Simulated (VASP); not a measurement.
# TiSi (Amm2) in VASP: notebook

The runs below take TiSi through single point, with LDA.

All numbers are computed with VASP 6.6.1; they aren't measurements. Logs are shortened: lines on timing, memory, paths and dates and some standing lists are left out, and cuts for length are marked.

## (1) The crystal as given

The structure is orthorhombic, space group Amm2 (No. 38). The conventional cell has a = 3.799 Å, b = 3.613 Å, c = 4.279 Å, α = 90.00°, β = 90.00°, γ = 90.00°. Ti (site symmetry mm2) has 8 Si at 2.62 to 2.90 Å and 4 Ti at 2.80 Å as nearest neighbours. Si (site symmetry mm2) has 8 Ti at 2.62 to 2.90 Å and 4 Si at 2.80 Å as nearest neighbours.

The cell comes from a database or a generator and needn't be the stable form of this composition.

## (2) Single point, LDA

INCAR

```
  ADDGRID = False
  ALGO = Normal
  EDIFF = 1E-6
  ENCUT = 300
  GGA = CA
  ISIF = 2
  ISMEAR = 0
  LASPH = True
  LCHARG = False
  LREAL = False
  LWAVE = False
  NELM = 100
  PREC = Accurate
  SIGMA = 0.05
```

KPOINTS

```
k-points
0
Gamma
  4 5 5
```

POSCAR

```
TiSi
1.0
    3.7989490000      0.0000000000      0.0000000000
    0.0000000000      1.8066970000      2.1394810000
    0.0000000000     -1.8066970000      2.1394810000
Ti Si
1 1
Direct
    0.0000000000      0.0448360000      0.0448360000
    0.5000000000      0.5566640000      0.5566640000
```

Potentials or basis: VASP PAW LDA potentials, release 64 (Ti_sv, Si).

Launch:

```console
cat potpaw_LDA.64/Ti_sv/POTCAR potpaw_LDA.64/Si/POTCAR > POTCAR
mpirun -np 1 vasp_std > vasp.out
```

OUTCAR:

```text
EDIFF = 1E-6
   ENCUT = 300
   GGA = CA
   ISIF = 2
   ISMEAR = 0
   LASPH = True
   LREAL = False
   NELM = 100
   PREC = Accurate

 Found     27 irreducible k-points:

 Following reciprocal coordinates:
            Coordinates               Weight
  0.000000  0.000000  0.000000      1.000000
  0.250000  0.000000  0.000000      2.000000
  0.500000  0.000000  0.000000      1.000000
  0.000000  0.200000  0.000000      4.000000
  0.250000  0.200000  0.000000      8.000000
  0.500000  0.200000  0.000000      4.000000
   k-points           NKPTS =     27   k-points in BZ     NKDIM =     27   number of bands    NBANDS=     12
   number of dos      NEDOS =    301   number of ions     NIONS =      2
   total plane-waves  NPLWV =   6144
   dimension x,y,z NGX =    24 NGY =   16 NGZ =   16
   dimension x,y,z NGXF=    48 NGYF=   32 NGZF=   32
   ions per type =               1   1
   NGX,Y,Z   is equivalent  to a cutoff of  10.50,  9.50,  9.50 a.u.
   NGXF,Y,Z  is equivalent  to a cutoff of  21.01, 19.00, 19.00 a.u.
 SYSTEM =  unknown system
   PREC   = accura    normal or accurate (medium, high low for compatibility)
   ISTART =      0    job   : 0-new  1-cont  2-samecut
   ICHARG =      2    charge: 1-file 2-atom 10-const
   ISPIN  =      1    spin polarized calculation?
   LNONCOLLINEAR =      F non collinear calculations
   LSORBIT =      F    spin-orbit coupling
   LASPH  =      T    aspherical Exc in radial PAW
   ENCUT  =  300.0 eV  22.05 Ry    4.70 a.u.   5.37  3.95  3.95*2*pi/ulx,y,z
   NELM   =    100;   NELMIN=  2; NELMDL= -5     # of ELM steps
   EDIFF  = 0.1E-05   stopping-criterion for ELM
[... 8 lines left out ...]
   TEBEG  =    0.0;   TEEND  =   0.0 temperature during run
   PSTRESS=    0.0 pullay stress
   NELECT =      16.0000    total number of electrons
   NUPDOWN=      -1.0000    fix difference up-down
   EMIN   =  10.00;   EMAX   =-10.00  energy-range for DOS
   EFERMI =   0.00;   METHOD = LEGACY
   ISMEAR =     0;   SIGMA  =   0.05  broadening in eV -4-tet -1-fermi 0-gaus
   EFERMI_NEDOS =   21; number of points for ismear=-14 and -15
   IALGO  =     38    algorithm
   IMIX   =      4    mixing-type and parameters
     AMIX     =   0.40;   BMIX     =  1.00
     AMIX_MAG =   1.60;   BMIX_MAG =  1.00
  volume/ion in A,a.u.               =      14.68        99.10
  Fermi-wavevector in a.u.,A,eV,Ry     =   1.337065  2.526686 24.323706  1.787742
  Thomas-Fermi vector in A             =   2.465642
   LORBIT       =      0    0 simple, 1 ext, 2 COOP (PROOUT), +10 PAW based schemes
   GGA     = CA    functional components
   LHFCALC =     F    Hartree Fock is set to
   AEXX    =    0.0000 exact exchange contribution
   IVDW    =     0    specifies the selected vdW correction
   LEPSILON=     F    determine dielectric tensor
   LRPA    =     F    only Hartree local field effects (RPA)
 non-spin polarized calculation
 Gauss-broadening in eV      SIGMA  =   0.05
  energy-cutoff  :      300.00
  volume of cell :       29.37
 maximum number of plane-waves:       360
 NGX is ok and might be reduce to    24
   NGX = 11   NGY =  7   NGZ =  7

 number of electron      16.0000004 magnetization

 Free energy of the ion-electron system (eV)
  ---------------------------------------------------
  ext. energy  EPLUGINS =         0.00000000
  ---------------------------------------------------
  free energy    TOTEN  =       -15.64098098 eV

  energy without entropy =      -15.63581742  energy(sigma->0) =      -15.63839920

 E-fermi :   9.7616     XC(G=0): -11.9120

 val. band max:        9.7537730193   @ k =   0.2500   0.4000   0.4000
 cond. band min:       9.7783448149   @ k =   0.0000   0.4000   0.4000
 fundamental gap:      0.0245717957
 Fermi energy:         9.7615760945

 k-point     1 :       0.0000    0.0000    0.0000
  band No.  band energies     occupation
      1     -46.1157      2.00000
      2     -22.9236      2.00000
      3     -22.5208      2.00000
      4     -22.4188      2.00000
      5      -1.6405      2.00000
      6       7.5466      2.00000
      7       8.3782      2.00000
      8       8.8044      2.00000
      9      11.4873      0.00000
     10      12.1699      0.00000
     11      12.6229      0.00000
     12      15.0328      0.00000

 k-point     2 :       0.2500    0.0000    0.0000
  band No.  band energies     occupation
      1     -46.1148      2.00000
      2     -22.9454      2.00000
      3     -22.5199      2.00000
      4     -22.4182      2.00000
      5      -1.0897      2.00000
      6       5.2184      2.00000
      7       8.9435      2.00000
      8       9.8100      0.17115
      9      10.8669      0.00000
     10      11.8320      0.00000
     11      12.6651      0.00000
     12      16.4691      0.00000

 k-point     3 :       0.5000    0.0000    0.0000
  band No.  band energies     occupation
      1     -46.1138      2.00000
      2     -22.9676      2.00000
      3     -22.5191      2.00000
      4     -22.4174      2.00000
      5      -0.2949      2.00000
      6       3.5742      2.00000
      7       9.0942      2.00000
      8      10.4340      0.00000
      9      10.4627      0.00000
     10      11.5617      0.00000
     11      12.7104      0.00000
     12      17.0459      0.00000

 k-point     4 :       0.0000    0.2000    0.0000
  band No.  band energies     occupation
      1     -46.0913      2.00000
      2     -22.8992      2.00000
      3     -22.6738      2.00000
      4     -22.4499      2.00000
      5      -0.8554      2.00000
      6       7.8607      2.00000
      7       7.9533      2.00000
      8       8.5139      2.00000
      9      11.9650      0.00000
     10      12.0294      0.00000
     11      12.5066      0.00000
     12      12.5864      0.00000

 k-point     5 :       0.2500    0.2000    0.0000
  band No.  band energies     occupation
      1     -46.0903      2.00000
      2     -22.9189      2.00000
      3     -22.6715      2.00000
      4     -22.4488      2.00000
      5      -0.3839      2.00000
      6       5.8002      2.00000
      7       8.4733      2.00000
      8       9.2496      2.00000
      9      11.3439      0.00000
     10      11.6277      0.00000
     11      12.1630      0.00000
     12      13.7358      0.00000

 k-point     6 :       0.5000    0.2000    0.0000
  band No.  band energies     occupation
      1     -46.0893      2.00000
      2     -22.9387      2.00000
      3     -22.6694      2.00000
      4     -22.4477      2.00000
      5       0.2531      2.00000
      6       4.4355      2.00000
      7       8.9547      2.00000
      8       9.3081      2.00000
      9      10.7882      0.00000
     10      11.2815      0.00000
     11      12.2255      0.00000
     12      14.6695      0.00000

 [... further k-points ...]
[... 5 lines left out ...]
  --------------------------------------------------------------------------------------
  -------------------------------------------------------------------------------------
  Total       -1.9874981     -1.1939699     -1.0139023      0.0000000      0.0000000      0.0000000
  in kB     -108.4251651    -65.1353497    -55.3120126      0.0000000      0.0000000      0.0000000
  external PRESSURE =     -76.2908425 kB  Pullay stress =       0.0000000 kB

 VOLUME and BASIS-vectors are now :
 -----------------------------------------------------------------------------
  energy-cutoff  :      300.00
  volume of cell :       29.37
      direct lattice vectors                 reciprocal lattice vectors
     3.798949000  0.000000000  0.000000000     0.263230699  0.000000000  0.000000000
     0.000000000  1.806697000  2.139481000     0.000000000  0.276748121  0.233701538
     0.000000000 -1.806697000  2.139481000     0.000000000 -0.276748121  0.233701538

 POSITION                                       TOTAL-FORCE (eV/Angst)
 -----------------------------------------------------------------------------------
      0.00000      0.00000      0.19185         0.000000      0.000000      0.014118
      1.89947      0.00000      2.38194         0.000000      0.000000     -0.014118
 -----------------------------------------------------------------------------------
    total drift:                                0.000000     -0.000000      0.000239

  FREE ENERGIE OF THE ION-ELECTRON SYSTEM (eV)
  ---------------------------------------------------
  free  energy   TOTEN  =       -15.6409809837 eV

  energy  without entropy=      -15.6358174233  energy(sigma->0) =      -15.63839920
```

Run time: 5.1 s. Hardware: 1 thread of AMD EPYC 7R43 (Zen 3), shared host; peak memory 0.07 GiB.

The run converged, but some of its settings lie outside the range that counts as converged, so its numbers aren't taken as properties of the crystal.

What came out:

| Property | Result |
| --- | --- |
| Free energy | -15.6410 eV |
| Largest force | 0.014 eV/Å |
| Band gap on the k mesh | none (metal or under the smearing width) |

Caveat: the k mesh is coarse (spacing up to 0.46 Å⁻¹), so the values aren't converged; the cutoff is under 1.25 times the usual one of these potentials, so pressure, stress and relaxed cells hold a basis-set (Pulay) error.

## (3) Single point, LDA

Edit INCAR of step 2 so:

```diff
@@ -3,3 +3,3 @@
   EDIFF = 1E-6
-  ENCUT = 300
+  ENCUT = 500
   GGA = CA
```

KPOINTS

```
k-points
0
Gamma
  3 4 4
```

POSCAR is that of step 2.

Potentials or basis: VASP PAW LDA potentials, release 64 (Ti_sv, Si).

Launch:

```console
cat potpaw_LDA.64/Ti_sv/POTCAR potpaw_LDA.64/Si/POTCAR > POTCAR
mpirun -np 1 vasp_std > vasp.out
```

OUTCAR:

```text
EDIFF = 1E-6
   ENCUT = 500
   GGA = CA
   ISIF = 2
   ISMEAR = 0
   LASPH = True
   LREAL = False
   NELM = 100
   PREC = Accurate

 Found     14 irreducible k-points:

 Following reciprocal coordinates:
            Coordinates               Weight
  0.000000  0.000000  0.000000      1.000000
  0.333333  0.000000  0.000000      2.000000
  0.000000  0.250000 -0.000000      4.000000
  0.333333  0.250000 -0.000000      8.000000
  0.000000  0.500000 -0.000000      2.000000
[... 167 lines left out ...]

------------------------ aborting loop because EDIFF is reached ----------------------------------------

  FORCE on cell =-STRESS in cart. coord.  units (eV):
  Direction    XX          YY          ZZ          XY          YZ          ZX
  --------------------------------------------------------------------------------------
  -------------------------------------------------------------------------------------
  Total       -1.6315878     -0.5334140     -2.5845277      0.0000000      0.0000000      0.0000000
  in kB      -89.0089765    -29.0996483   -140.9952736      0.0000000      0.0000000      0.0000000
  external PRESSURE =     -86.3679661 kB  Pullay stress =       0.0000000 kB

 VOLUME and BASIS-vectors are now :
 -----------------------------------------------------------------------------
  energy-cutoff  :      500.00
  volume of cell :       29.37
      direct lattice vectors                 reciprocal lattice vectors
     3.798949000  0.000000000  0.000000000     0.263230699  0.000000000  0.000000000
     0.000000000  1.806697000  2.139481000     0.000000000  0.276748121  0.233701538
     0.000000000 -1.806697000  2.139481000     0.000000000 -0.276748121  0.233701538

 POSITION                                       TOTAL-FORCE (eV/Angst)
 -----------------------------------------------------------------------------------
      0.00000      0.00000      0.19185         0.000000      0.000000     -0.023425
      1.89947      0.00000      2.38194         0.000000      0.000000      0.023425
 -----------------------------------------------------------------------------------
    total drift:                               -0.000000      0.000000      0.000185

  FREE ENERGIE OF THE ION-ELECTRON SYSTEM (eV)
  ---------------------------------------------------
  free  energy   TOTEN  =       -15.6656476542 eV

  energy  without entropy=      -15.6614341496  energy(sigma->0) =      -15.66354090
```

OSZICAR:

```text
N       E                     dE             d eps       ncg     rms          rms(c)
DAV:   1     0.923741160077E+02    0.92374E+02   -0.73484E+03   336   0.141E+03
DAV:   2    -0.902026817711E+01   -0.10139E+03   -0.97370E+02   340   0.344E+02
DAV:   3    -0.170757556267E+02   -0.80555E+01   -0.77517E+01   556   0.815E+01
DAV:   4    -0.173577592870E+02   -0.28200E+00   -0.27688E+00   392   0.138E+01
DAV:   5    -0.173692802935E+02   -0.11521E-01   -0.11519E-01   544   0.277E+00    0.113E+01
DAV:   6    -0.159975402043E+02    0.13717E+01   -0.10909E+01   428   0.394E+01    0.430E+00
DAV:   7    -0.156868962062E+02    0.31064E+00   -0.15214E+00   412   0.143E+01    0.276E+00
DAV:   8    -0.156700299904E+02    0.16866E-01   -0.18096E-01   376   0.408E+00    0.588E-01
DAV:   9    -0.156657295790E+02    0.43004E-02   -0.25009E-02   388   0.163E+00    0.511E-01
DAV:  10    -0.156654861340E+02    0.24344E-03   -0.39466E-03   392   0.588E-01    0.159E-01
DAV:  11    -0.156656785698E+02   -0.19244E-03   -0.85438E-04   516   0.300E-01    0.462E-02
DAV:  12    -0.156656509042E+02    0.27666E-04   -0.51072E-05   400   0.857E-02    0.126E-02
DAV:  13    -0.156656477063E+02    0.31980E-05   -0.85852E-06   468   0.307E-02    0.511E-03
DAV:  14    -0.156656476542E+02    0.52077E-07   -0.39337E-07   220   0.758E-03
   1 F= -.15665648E+02 E0= -.15663541E+02  d E =-.421350E-02
```

It took 8.6 s on 1 thread of AMD EPYC 7R43 (Zen 3), shared host; peak memory 0.09 GiB.

These settings aren't checked as converged: the numbers below hold their error.

Results:

- Free energy: -15.6656 eV
- Pressure: -8.6 GPa
- Largest force: 0.023 eV/Å
- Band gap on the k mesh: none (metal or under the smearing width)

Caveat: the k mesh is coarse (spacing up to 0.57 Å⁻¹), so the values aren't converged.

## (4) For comparison

An earlier run on the cell as given: functional PBEsol; potentials or basis VASP PAW PBE potentials, release 64 (Ti_sv, Si); cutoff 520 eV; k mesh 7 × 10 × 10; occupations fermi-dirac, width 0.05 eV; no spin polarisation.

- Pressure: -4.4 GPa
- Largest force: 0.042 eV/Å
- Band gap on the k mesh: none (metal or under the smearing width)
